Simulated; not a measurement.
## BaHg: the effect of functional

Crystal: BaHg.

```
Hg Ba
1.0
     4.17876    0.00000    0.00000
     0.00000    4.17876    0.00000
     0.00000    0.00000    4.17876
Hg Ba
1 1
Direct
  0.50000 0.50000 0.50000
  0.00000 0.00000 0.00000
```

The cell comes from a database or a generator and needn't be the stable form of this composition.

Alike in all runs:

| Quantity | Value |
| --- | --- |
| Program | unnamed code |
| Task | band structure |
| Potentials or basis | built-in PAW |
| k mesh | 7 × 7 × 7 |
| Occupations | fermi-dirac, width 0.05 eV |
| Spin | no spin polarisation |

Task: One run gave: pressure -1.5 GPa. Which functional did it use?
A. PBEsol
B. LDA
C. r2SCAN
D. BLYP

Result: A.

```tsv
functional	cutoff	pressure (GPa)
LDA	420 eV	-2.9
PBEsol	420 eV	-1.5
BLYP	420 eV	2.4
r2SCAN	500 eV	-0.2
```

Caveats: the PAW data sets come from PBE, with cores solved anew for the run's functional, which leaves a small shift of forces and pressure; the potentials were made for another functional, which shifts forces and pressure (some runs).

Not every run made on this cell is shown here.

Wall-clock times with 2 atoms in the input: PBEsol band structure, 2.9 s; LDA band structure, 3.4 s; BLYP band structure, 3.9 s; r2SCAN band structure, 5.9 s. They ran on 2 threads of Arm Neoverse V1. The times give a sense of scale, and aren't a controlled comparison. The hosts were shared with other jobs. The program was a development build.
